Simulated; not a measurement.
Set up this calculation, as the native input.

```yaml
Task: projected density of states
Functional: PBEsol
Potentials_or_basis: all-electron LAPW, point nuclei
Cutoff: 228 eV (chosen from the basis error)
Basis_error_allowed: 0.001 eV/atom
k_mesh: 8 × 8 × 5
Occupations: fermi-dirac, width 0.1 eV
Spin: collinear spin, ferromagnetic start
Starting_moments: "[0.5, 0.0, 0.0] μB"
```

Crystal: HfS2.

```xyz
3
Lattice="3.8132 0.0000 0.0000 -1.9066 3.3024 0.0000 0.0000 0.0000 6.3443" Properties=species:S:1:pos:R:3 pbc="T T T"
Hf    0.0000    0.0000    0.0000
S     0.0000    2.2016    1.4976
S     1.9066    1.1008    4.8468
```

The cell is a database's computed one.

The cell isn't the ideal one: volume scaled by 1.15.

These files were run (other wordings do the same):

input.yaml

```yaml
crystal:
  lattice:
    - [3.8132381384, 0.0, 0.0]
    - [-1.9066190692, 3.3023610985, 0.0]
    - [0.0, 0.0, 6.3443495384]
  atoms:
    - { symbol: Hf, position: [0.0, 0.0, 0.0], spin: 0.5 }
    - { symbol: S, position: [0.3333333333, 0.6666666667, 0.23604795] }
    - { symbol: S, position: [0.6666666667, 0.3333333333, 0.76395205] }
kpoints:
  mp_grid: { grid: [8, 8, 5] }
  band_path:
    path:
      - [0.0, 0.0, 0.0]
      - [0.5, 0.0, 0.0]
      - [0.3333333333, 0.3333333333, 0.0]
      - [0.0, 0.0, 0.0]
      - [0.0, 0.0, 0.5]
      - [0.5, 0.0, 0.5]
      - [0.3333333333, 0.3333333333, 0.5]
      - [0.0, 0.0, 0.5]
    npoints: 8
scf:
  occupations: { method: fermi_dirac, width: 0.1 }
hamiltonian:
  xc: pbesol
  pseudopotentials:
    kind: all_electron
    lapw: { basis_error: 0.001 }
    nuclear_model: point
magnetization:
  spin_polarized: true
output:
  forces: true
  stress: true
  eigenvalues: true
  fatbands: true
  dos: { projected: true, de: 0.1, e_range: [-14, 10] }
  populations: true
```

Potentials or basis: all-electron LAPW, point nuclei.

Command:

```console
$ dft run input.yaml --threads 2 --pin off --max-ram 6144MiB --backend cpu --events-out ev --progress --plain --runs-dir out
```

Results of the run:

| Quantity | Value |
| --- | --- |
| Pressure | -11.0 GPa |
| Largest force | 1.412 eV/Å |
| Band gap on the k mesh | 1.22 eV, indirect (least direct gap 1.86 eV) |
| Band gap along the path | 1.22 eV, indirect (least direct gap 1.86 eV) |
| Net moment | 0.00 μB per cell |
| Absolute moment | 0.00 μB per cell |
| Loewdin charges | Hf +0.91; S -0.38 e |

Caveat: spin-orbit coupling is left out, which moves the levels of the heavy elements; this functional lacks dispersion, which binds the layers, so the pressure and a relaxed spacing across them are unreliable; the starting moments weren't kept.

Run time: 22 s on 2 threads of Intel(R) Xeon(R) 6975P-C (Granite Rapids), with other jobs on the host, peak memory 0.63 GiB.
